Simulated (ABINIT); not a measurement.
# CuO in ABINIT: convergence with k mesh

The system is CuO.

```
Cu O
1.0
     0.00000    2.11656    2.11656
     2.11656    0.00000    2.11656
     2.11656    2.11656    0.00000
Cu O
1 1
Cartesian
  1.9876 1.9869 0.1080
  2.2658 2.1967 1.9817
```

The cell comes from a database or a generator and needn't be the stable form of this composition.

The cell isn't the ideal one: atom 2 moved 0.45 Å.

| Quantity | Value |
| --- | --- |
| Program | ABINIT 10.8.3 (patched build) |
| Task | single point |
| Functional | PBE |
| Potentials or basis | JTH PAW PBE v2.0 |
| Cutoff | 707 eV |
| k mesh | 2 × 2 × 2 |
| Occupations | methfessel-paxton, width 0.1 eV |
| Spin | no spin polarisation |

These are the settings of the first run; the series varies k mesh, with any setting tied to it.

Hardware: 4 MPI ranks on Arm Neoverse V1 (shared host).

Q: The values tried are 2 × 2 × 2, 3 × 3 × 3, 4 × 4 × 4, 5 × 5 × 5, 7 × 7 × 7, 8 × 8 × 8, 9 × 9 × 9, 11 × 11 × 11, 14 × 14 × 14, loosest first. From which on does the pressure stay within 0.1 GPa of the tightest run that finished?

A: From 8 × 8 × 8 on.

```
      k mesh  energy less the tightest run (meV/atom)  pressure (GPa)  largest force (eV/Å)  SCF cycles  CPU time (s)
   2 × 2 × 2                                   208.55           15.75                 0.955          18            17
   3 × 3 × 3                                     1.37           16.60                 0.925          17            23
   4 × 4 × 4                                   -11.25           16.96                 1.080          17            34
   5 × 5 × 5                                     5.92           17.19                 1.100          16            50
   7 × 7 × 7                                    -3.42           16.79                 1.183          19           130
   8 × 8 × 8                                    -3.40           16.86                 1.214          18           180
   9 × 9 × 9                                     0.57           17.02                 1.184          17           230
11 × 11 × 11                                    -0.30           16.86                 1.100          16           400
14 × 14 × 14                                     0.00           16.94                 1.142          19           930
```

Against the tightest run, the energy stays within 1 meV/atom from 9 × 9 × 9 on. Not settled before the last step: the largest force (to 0.005 eV/Å). Meshes of other sizes hit other points, so gaps and Fermi surfaces needn't settle smoothly. The tightest run that finished is the yardstick and may itself not be fully converged.

Caveat, for the tightest run too: an odd number of electrons without spin polarisation forces a metal; a magnetic or distorted state may lie lower; the run has no spin polarisation; semilocal functionals often make such compounds metallic where correlation or magnetic order opens a gap, which also shifts bond lengths.
